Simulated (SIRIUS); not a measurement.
Set up this calculation in SIRIUS 7.10.0, as the native input.

```yaml
Task: single point
Functional: PBE
Potentials_or_basis: PseudoDojo 0.4.1 PBE standard (scalar relativistic)
Cutoff: 1152 eV
Density_cutoff: 4606 eV
k_mesh: 10 × 10 × 6
Occupations: fermi-dirac, width 0.05 eV
Spin: no spin polarisation
Libxc_names: "[\"XC_GGA_X_PBE\", \"XC_GGA_C_PBE\"]"
Energy_tol: 1e-08 Ha
Density_tol: 1e-06
Mixer: anderson
Mixing_beta: 0.7
Max_scf: 100
Radial_cutoff_for_the_potentials'_integrals: 6.5 bohr
```

Crystal: TaTi.

```
Ti Ta
1.0
     1.63288   -2.29749    0.00000
     1.63288    2.29749    0.00000
     0.00000    0.00000    4.68413
Ti Ta
1 1
Direct
  0.56554 0.56773 0.50938
  0.95330 0.93470 0.99112
```

The cell comes from a database or a generator and needn't be the stable form of this composition.

The cell isn't the ideal one: atoms moved at random, drawn with an rms of 0.05 Å.

The input as run:

sirius.json

```json
{
  "control": {
    "processing_unit": "cpu",
    "verbosity": 2,
    "num_bands_to_print": 20,
    "print_forces": true,
    "print_stress": true
  },
  "parameters": {
    "electronic_structure_method": "pseudopotential",
    "xc_functionals": ["XC_GGA_X_PBE", "XC_GGA_C_PBE"],
    "gk_cutoff": 9.2,
    "pw_cutoff": 18.4,
    "ngridk": [10, 10, 6],
    "shiftk": [0, 0, 0],
    "smearing": "fermi_dirac",
    "smearing_width": 0.0018374661,
    "num_bands": 20,
    "num_mag_dims": 0,
    "num_dft_iter": 100,
    "energy_tol": 1e-08,
    "density_tol": 1e-06
  },
  "iterative_solver": {
    "type": "davidson",
    "min_tolerance": 1e-09,
    "tolerance_scale": [0.1, 0.25]
  },
  "mixer": {
    "type": "anderson",
    "beta": 0.7,
    "max_history": 8
  },
  "settings": {
    "tol_ne": 1e-10,
    "pseudo_grid_cutoff": 6.5
  },
  "unit_cell": {
    "lattice_vectors": [
      [3.085687830762, -4.341631881841, 0.0],
      [3.085687830762, 4.341631881841, 0.0],
      [0.0, 0.0, 8.851720356602]
    ],
    "atom_coordinate_units": "lattice",
    "atom_types": ["Ti", "Ta"],
    "atom_files": {
      "Ti": "Ti.json",
      "Ta": "Ta.json"
    },
    "atoms": {
      "Ti": [
        [0.565535, 0.567725, 0.509378]
      ],
      "Ta": [
        [0.953303, 0.934695, 0.991118]
      ]
    }
  }
}
```

Potentials or basis: PseudoDojo 0.4.1 PBE standard (scalar relativistic).

Launch:

```console
$ upf_to_json Ti.upf
$ upf_to_json Ta.upf
$ OMP_NUM_THREADS=1 sirius.scf --input=sirius.json --output=out.json --task=0
```

Results of the run:

| Property | Result |
| --- | --- |
| Pressure | 2.3 GPa |
| Largest force | 1.344 eV/Å |
| Band gap on the k mesh | none (metal or under the smearing width) |

Run time: 8.2 min on 1 thread of Arm Neoverse V1 (shared host), peak memory 2.2 GiB.
